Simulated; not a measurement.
Crystal: NbC (Niobocarbide).

```xyz
2
Lattice="0.0000 2.2346 2.2346 2.2346 0.0000 2.2346 2.2346 2.2346 0.0000" Properties=species:S:1:pos:R:3 pbc="T T T"
Nb    0.0000    0.0000    0.0000
C     2.2346    2.2346    2.2346
```

```yaml
Program: an electronic-structure code
Task: relaxation of cell and atoms
Functional: RPBE
Potentials_or_basis: all-electron LAPW, scalar-relativistic
Basis_error_allowed: 0.001 eV/atom
k_mesh: 10 × 10 × 10
Occupations: fermi-dirac, width 0.05 eV
Spin: no spin polarisation
```

At the start: volume 11.16 Å³/atom.

Q: Where does the relaxation end?

A: Over 5 steps the energy falls by 5.5 meV/atom and the volume is 11.42 Å³/atom (+2.3 %); space group Fm-3m (No. 225, to 0.05 Å).

Step by step:
```
step  energy change (eV)  largest force (eV/Å)  volume (Å³)
   1              0.0000                0.0000        22.32
   2             -0.0086                0.0000        23.07
   3             -0.0109                0.0000        22.84
   4             -0.0109                0.0000        22.83
   5             -0.0109                0.0000        22.83
```

Final structure:
```
CELL_PARAMETERS angstrom
0.00000 2.25161 2.25161
2.25161 0.00000 2.25161
2.25161 2.25161 0.00000
ATOMIC_POSITIONS crystal
Nb 0.00000 0.00000 0.00000
C 0.50000 0.50000 0.50000
```

The RPBE cell relaxation behind this (2 atoms in its input) needed 20 s of wall time on one thread of Arm Neoverse V2, with a peak memory of 0.31 GiB. The command was `dft run input.yaml --threads 1 --pin off --max-ram 3072MiB --backend cpu --events-out ev --progress --plain --runs-dir out`. The host was shared, and the program was a development build.
